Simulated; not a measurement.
The system is TaRu.

```
Ta Ru
1.0
     3.18700    0.00000    0.00000
     0.00000    3.18700    0.00000
     0.00000    0.00000    3.18700
Ta Ru
1 1
Direct
  0.50000 0.50000 0.50000
  0.00000 0.00000 0.00000
```

Base run:

| Item | Value |
| --- | --- |
| Program | unnamed code |
| Functional | PBEsol |
| Potentials or basis | all-electron LAPW, non-relativistic |
| Cutoff | 269 eV |
| Density cutoff | 1074 eV |
| Basis error allowed | 0.001 eV/atom |
| k mesh | 8 × 8 × 8 |
| Occupations | fermi-dirac, width 0.05 eV |
| Spin | no spin polarisation |

Its results: pressure -0.9 GPa.

Q: The run is repeated on the same cell with these changes: potentials or basis from all-electron LAPW, non-relativistic to all-electron LAPW, scalar-relativistic; k mesh from 8 × 8 × 8 to 6 × 6 × 6. What comes out?

A: Pressure -10.9 GPa.

Caveats: relativity is left out, which matters for the heavier elements (some runs); the k mesh is thin for a metal, which can move the energy by tens of meV per atom (some runs).

Not every run made on this cell is shown here.

Cost: of two timed runs behind this (PBEsol band structure; inputs of 2 atoms), the shorter took 32 s of wall time and the longer 43 s, on one thread of Intel Xeon at 2.5 GHz (Skylake/Cascade Lake). The hosts were shared, so the times are rough. The program was a development build.
